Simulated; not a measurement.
# Two states of NiF$_{2}$

```xyz
12
Lattice="4.5947 0.0000 0.0000 0.0000 9.1893 0.0000 0.0000 0.0000 3.0471" Properties=species:S:1:pos:R:3 pbc="T T T"
F     1.3954    1.3954    0.0000
F     1.3954    5.9900    0.0000
F     0.9020    3.6927    1.5236
F     0.9020    8.2874    1.5236
F     3.1993    3.1993    0.0000
F     3.1993    7.7940    0.0000
F     3.6927    0.9020    1.5236
F     3.6927    5.4966    1.5236
Ni    0.0000    0.0000    0.0000
Ni    0.0000    4.5947    0.0000
Ni    2.2973    2.2973    1.5236
Ni    2.2973    6.8920    1.5236
```

Method: PBE, with U_eff = 4.46 eV on Ni d (all-electron-ortho-atomic projectors); PAW, plane waves to 420 eV, 4×2×6 Γ-centred mesh, fermi-dirac occupations (width 0.1 eV), atoms fixed.

State A: Ni9 up, Ni10 down, Ni11 up, Ni12 down (collinear spin). State B: Ni9 down, Ni10 down, Ni11 up, Ni12 up (collinear spin).

Question: Which state is lower, and how do they differ?

Answer: State B is lower by 4.5 meV an atom at zero smearing.

```
state  free energy (meV/atom)  largest moment in a small sphere (μB)  net moment (μB/cell)  gap on mesh (eV)  pressure (GPa)  largest force (eV/Å)
    A                     4.5                                   1.72                  0.00              4.34            12.0                  0.15
    B                     0.0                                   1.71                  0.00              4.25            11.8                  0.14
```

Origin: a database entry at a rescaled volume. Caveats: atoms or cell far from equilibrium; gaps of Fe, Co and Ni magnets come out low on these datasets.

Cost: of two timed runs behind this (inputs of 12 atoms), the shorter needed 70 s of wall time and the longer 93 s, on 2 threads (processor not recorded). The program was a development build.
